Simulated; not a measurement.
FeO2:

```xyz
3
Lattice="1.4959 0.8636 4.9211 -1.4959 0.8636 4.9211 0.0000 -1.7273 4.9211" Properties=species:S:1:pos:R:3 pbc="T T T"
Fe    0.0000    0.0000    7.3817
O     0.0000    0.0000    3.4264
O     0.0000    0.0000   11.3371
```

The cell comes from a database or a generator and needn't be the stable form of this composition.

Alike in all runs: program unnamed; functional PBE; potentials or basis built-in PAW; cutoff 420 eV (not typed: the program's choice for these potentials); k mesh 9 × 9 × 9; occupations fermi-dirac, width 0.05 eV.

Only the start or the spin constraint differs. Which run ends lowest in energy?
A. collinear spin, ferromagnetic start of up to 2.2 μB; fixed moment 2.2
B. collinear spin, ferromagnetic start of up to 3 μB; fixed moment 3
C. collinear spin, ferromagnetic start of up to 3.8 μB; fixed moment 3.8
D. collinear spin, program default start; fixed moment 0
E. collinear spin, ferromagnetic start of up to 0.8 μB; fixed moment 0.8
F. collinear spin, ferromagnetic start of up to 1.5 μB; fixed moment 1.5

A.

```tsv
start	free energy over the lowest (meV/atom)	net moment (μB)	site or absolute moments (μB)	gap
collinear spin, ferromagnetic start of up to 2.2 μB; fixed moment 2.2	0.0	2.20	Fe +1.93; O +0.04	-
collinear spin, ferromagnetic start of up to 4.5 μB; fixed moment 4.5	223.5	4.50	Fe +3.30; O +0.40	-
collinear spin, ferromagnetic start of up to 3 μB; fixed moment 3	55.7	3.00	Fe +2.54; O +0.10	-
collinear spin, ferromagnetic start of up to 0.8 μB; fixed moment 0.8	107.9	0.80	Fe +0.69; O +0.02	-
collinear spin, ferromagnetic start of up to 6 μB; fixed moment 6	700.4	6.00	Fe +3.78; O +0.83	-
collinear spin, program default start; fixed moment 0	144.5	0.00	-	-
collinear spin, ferromagnetic start of up to 1.5 μB; fixed moment 1.5	36.8	1.50	Fe +1.33; O +0.02	-
collinear spin, ferromagnetic start of up to 3.8 μB; fixed moment 3.8	106.8	3.80	Fe +3.05; O +0.21	-
```

All polarised runs hold their moment fixed, so the table maps the energy against it. A still lower state may exist.

Caveats: the cell is far from rest, so the order of the states can change on relaxing; the total moment is fixed, so each spin has its own Fermi level; a cell with one magnetic atom can't hold antiferromagnetic order, which such compounds often take (some runs); forces of over 1 eV/Å show positions far from the minimum, so gaps and moduli don't describe the material at rest (some runs).

Run times: 8 timed runs behind this (PBE single point; inputs of 3 atoms) took 2.9 to 9.3 s of wall time each (median 7.3 s), on 2 threads of Arm Neoverse V1. Launch command: `dft run input.yaml --threads 2 --pin off --max-ram 5632MiB --backend cpu --events-out ev --progress --plain --runs-dir out`. The hosts were shared with other jobs. The program was a development build.
